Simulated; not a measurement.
Be2Ag: energy from the work of forces and stress

```yaml
crystal:
  lattice:
    - [0.00000, 3.14350, 3.14350]
    - [3.14350, 0.00000, 3.14350]
    - [3.14350, 3.14350, 0.00000]
  atoms:
    - { symbol: Be, position: [0.12500, 0.12500, 0.12500] }
    - { symbol: Be, position: [0.62500, 0.12500, 0.12500] }
    - { symbol: Be, position: [0.12500, 0.12500, 0.62500] }
    - { symbol: Be, position: [0.12500, 0.62500, 0.12500] }
    - { symbol: Ag, position: [0.50000, 0.50000, 0.50000] }
    - { symbol: Ag, position: [0.75000, 0.75000, 0.75000] }
```

Level of theory: DFT PBE, scalar-relativistic, plane waves, PAW.

Settings: cutoff 420 eV, Γ-centred mesh 10×10×10 on the computed 6-atom cell, Gaussian smearing of 0.10 eV; no spin polarisation.

At the start the stress (GPa, compression positive, xx yy zz yz xz xy) is 8.23 8.23 8.23 0.00 0.00 0.00 and all forces are under 0.005 eV/Å. Each variant moves atoms by u and then strains the cell by ε, so an atom ends at (r + u)(1 + ε); shears are tensor components, each standing twice in ε. The starting volume is 62.13 Å³.

Variant 1: strain (xx yy zz yz xz xy, %) 0.76 0.76 0.76 0.00 0.00 0.00. There the stress is 4.71 4.71 4.71 0.00 0.00 0.00 GPa.

Variant 2: strain (xx yy zz yz xz xy, %) -2.09 -2.10 -5.09 1.49 -0.62 -0.08, moves (Å) Be1 (-0.013, -0.039, -0.025); Be2 (-0.023, 0.006, -0.002); Be3 (-0.013, 0.004, -0.007); Be4 (-0.002, 0.006, 0.011); Ag5 (0.037, 0.013, 0.015); Ag6 (0.014, 0.009, 0.007). There the stress is 24.77 24.84 32.17 -4.33 2.23 0.37 GPa and the forces (eV/Å) are Be1 (0.26, 0.38, 0.34); Be2 (0.21, -0.16, -0.08); Be3 (0.03, -0.10, 0.13); Be4 (-0.08, 0.06, -0.18); Ag5 (-0.19, -0.22, -0.19); Ag6 (-0.24, 0.04, -0.03).

Variant 3: strain (xx yy zz yz xz xy, %) 0.91 0.91 0.91 0.00 0.00 0.00. There the stress is 4.06 4.06 4.06 0.00 0.00 0.00 GPa.

Variant 4: strain (xx yy zz yz xz xy, %) 2.76 2.76 2.76 0.00 0.00 0.00. There the stress is -2.95 -2.95 -2.95 0.00 0.00 0.00 GPa.

**Question.** Estimate each change of free energy from forces and stresses by the trapezoid rule along the path (r + tu)(1 + tε), t from 0 to 1, and compare with the computed change.

**Answer.** The derivative of the energy along the path is −F·u(1 + tε) for the atoms and −V σ(1 + tε)⁻¹ : ε for the cell, with F, σ and V taken at t (σ positive in compression; 1 eV/Å³ = 160.2 GPa). Averaging t = 0 and t = 1 gives, in meV per atom:
| variant | work on atoms | work on cell | sum | computed |
| --- | --- | --- | --- | --- |
| 1 | 0.0 | -9.6 | -9.6 | -9.6 |
| 2 | 4.2 | 112.0 | 116.2 | 111.8 |
| 3 | 0.0 | -10.9 | -10.9 | -10.9 |
| 4 | 0.0 | -13.7 | -13.7 | -12.3 |

The rule is exact for a quadratic energy surface and overshoots a term ct³ by c/2, so the difference between the last two columns measures the net anharmonic part along the path (terms of opposite sign can cancel, and the finite basis adds a little): 0 to 11 % here.

Cost: 5 timed runs behind this (PBE single point; inputs of 6 atoms) took 3.5 to 65 s of wall time each (median 4.3 s), on one thread (processor not recorded). The program was a development build.
